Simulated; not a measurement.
Clean, relaxed (101) surface of SnS$_{2}$, space group P-3m1 (No. 164) (top face towards +c; atoms held fixed, by place in the list: 1, 2, 3, 4):

```yaml
crystal:
  lattice:
    - [3.65131, 0.00000, 0.00000]
    - [-1.82566, 6.83444, 0.00000]
    - [0.00000, 0.00000, 23.11174]
  atoms:
    - { symbol: S, position: [0.97577, 0.95154, 0.36778] }
    - { symbol: Sn, position: [0.60703, 0.21407, 0.37871] }
    - { symbol: S, position: [0.23830, 0.47660, 0.38963] }
    - { symbol: S, position: [0.58280, 0.16561, 0.48907] }
    - { symbol: Sn, position: [0.21044, 0.42089, 0.50300] }
    - { symbol: S, position: [0.84546, 0.69092, 0.50663] }
    - { symbol: S, position: [0.19702, 0.39404, 0.61286] }
    - { symbol: Sn, position: [0.83534, 0.67068, 0.61494] }
    - { symbol: S, position: [0.44085, 0.88169, 0.64902] }
```

Theory: DFT PBEsol, scalar-relativistic, plane waves, PAW. Settings: cutoff 420 eV, Γ-centred mesh 8×4×1 on the computed 9-atom cell, Gaussian smearing of 0.05 eV; no spin polarisation. A dipole correction removes the field between periodic images along c.

With the adsorbate the run is spin-polarised, so any moments that the slab's own atoms take up count into E_ads.

O (atom) is put at the bridge (S-Sn) at (0.64, 0.78) site, one adsorbate per 25.0 Å², and relaxed. The adsorption energy is E(slab + adsorbate) − E(slab) − E(free adsorbate, spin-polarised where open-shell). Heights count from the highest slab atom after relaxation. Bonded neighbours lie within 1.25 times the sum of covalent radii (1.35 for H) and, on that scale, within 12 % of the closest. With the adsorbate the cell is lengthened along c to keep the vacuum.

Question: How strongly does it bind, and where does its anchoring atom end?

Answer: -4.05 eV; at (0.59, 0.74), 2 bonded neighbours (S and Sn).

Question: How high does its anchoring atom sit over the highest slab atom, and what is the shortest contact with the surface?

Answer: 0.98 Å; O–S 1.66 Å.

Question: The clean slab's gap is 1.00 eV. What is it with the adsorbate?

Answer: 0.70 eV.

Each end is the local minimum or symmetric point that its start leads to. The slab is only 6.1 Å thick, so the energies aren't converged with thickness.

Wall-clock times, where recorded: PBEsol cell relaxation (3 atoms), 3.9 s on 4 threads; PBEsol single point, 2.3 min on 4 threads; PBEsol relaxation (4 runs, 9 to 10 atoms), 57 s to 41 min each on 2 threads. They ran on various AMD EPYC processors (where recorded). Launch command of the longest: `dft run input.yaml --threads 2 --pin off --max-ram 5120MiB --backend cpu --events-out ev --progress --plain --runs-dir out`. Each time covers all that its run computed. Some hosts were shared, so the times are rough. The program was a development build.
